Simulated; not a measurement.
A run of the program is set up as follows.

File input.yaml:

```yaml
crystal:
  lattice:
    - [3.54045614, 0.0, 0.0]
    - [0.0, 4.75547185, 0.0]
    - [0.0, 0.0, 8.39404235]
  atoms:
    - { symbol: Br, position: [0.5, 0.5, 0.33404214] }
    - { symbol: Br, position: [0.0, 0.0, 0.66595786] }
    - { symbol: Cr, position: [0.0, 0.5, 0.1212566], spin: 3.0 }
    - { symbol: Cr, position: [0.5, 0.0, 0.8787434], spin: 3.0 }
    - { symbol: S, position: [0.0, 0.0, 0.07049857] }
    - { symbol: S, position: [0.5, 0.5, 0.92950143] }
kpoints:
  mp_grid: { grid: [8, 6, 3] }
  band_path:
    path:
      - [0.0, 0.0, 0.0]
      - [0.5, 0.0, 0.0]
      - [0.5, 0.5, 0.0]
      - [0.0, 0.5, 0.0]
      - [0.0, 0.0, 0.0]
      - [0.0, 0.0, 0.5]
      - [0.5, 0.0, 0.5]
      - [0.5, 0.5, 0.5]
    npoints: 8
scf:
  occupations: { method: fermi_dirac, width: 0.05 }
hamiltonian:
  xc: pbesol
  pseudopotentials: { kind: all_electron, lapw: { basis_error: 0.002 } }
magnetization:
  spin_polarized: true
output:
  forces: true
  stress: true
  eigenvalues: true
```

Potentials or basis: all-electron LAPW, scalar-relativistic.

Run with:

```sh
$ dft run input.yaml --threads 4 --pin off --max-ram 14336MiB --backend cpu --events-out ev --progress --plain --runs-dir out
```

**Question.** Estimate the largest force.

**Answer.** 0.340 eV/Å.

**Question.** Predict the pressure.

**Answer.** -2.9 GPa.

**Question.** Estimate the absolute moment.

**Answer.** 6.65 μB per cell.

Levels at the corners of the path, in eV from the valence-band top:
Spin up:
```tsv
point	band 54	band 55	band 56	band 57	band 58	band 59
Γ	-0.80	-0.30	-0.20	0.38	0.43	1.73
X	-0.89	-0.57	-0.57	0.32	0.32	1.70
S	-0.87	-0.57	-0.57	1.86	1.86	2.32
Y	-0.61	-0.48	-0.48	2.01	2.01	2.28
Γ	-0.80	-0.30	-0.20	0.38	0.43	1.73
Z	-0.89	-0.51	0.00	0.27	0.53	1.81
U	-0.89	-0.54	-0.54	0.32	0.32	1.70
R	-0.88	-0.61	-0.61	1.76	1.76	2.24
```
Spin down:
```tsv
point	band 46	band 47	band 48	band 49	band 50	band 51	band 52	band 53	band 54	band 55
Γ	-2.53	-2.14	-1.30	-0.79	-0.72	1.05	1.14	1.22	2.00	2.00
X	-2.84	-2.16	-2.16	-1.89	-1.89	1.32	1.32	1.75	1.75	1.98
S	-3.00	-2.64	-2.64	-1.96	-1.96	1.61	1.61	2.12	2.12	2.19
Y	-2.61	-1.79	-1.79	-1.72	-1.72	1.12	1.12	1.92	1.92	2.21
Γ	-2.53	-2.14	-1.30	-0.79	-0.72	1.05	1.14	1.22	2.00	2.00
Z	-2.16	-2.02	-1.95	-0.88	-0.79	1.10	1.14	1.20	2.00	2.07
U	-2.91	-2.17	-2.17	-1.90	-1.90	1.37	1.37	1.78	1.78	1.95
R	-2.98	-2.76	-2.76	-1.87	-1.87	1.57	1.57	2.05	2.05	2.19
```

Caveat: only a ferromagnetic start was run, and an antiferromagnetic order may lie lower in energy.

**The experiment to reproduce.**

“Large Exciton Binding Energy in the Bulk van der Waals Magnet CrSBr”, 2024, arxiv:2403.13897 quotes, for a bulk crystal of CrSBr: band gap 1.5 ± 0.2 eV.

Measured gap of CrSBr: 1.5 eV (quoted in “Large Exciton Binding Energy in the Bulk van der Waals Magnet CrSBr”, 2024, arxiv:2403.13897). This calculation gives 0.27 eV (-1.23 eV). So large a miss can be the level of theory's own, or it may mean another phase, state or a wrong row. Spin-orbit coupling on Br is left out. The value is that of PBEsol, without temperature or zero-point motion. Semilocal functionals fall short of measured gaps as a rule. The run's magnetic order (collinear spin, ferromagnetic start) needn't be the measured crystal's. The cell is a database's relaxed one, not the measured one, which moves gaps too.

Timing: the PBEsol band structure behind this (6 atoms in its input) took 1.8 min (wall time) on 4 threads of Arm Neoverse V1, with a peak memory of 1.2 GiB. The host was shared, and the program was a development build.
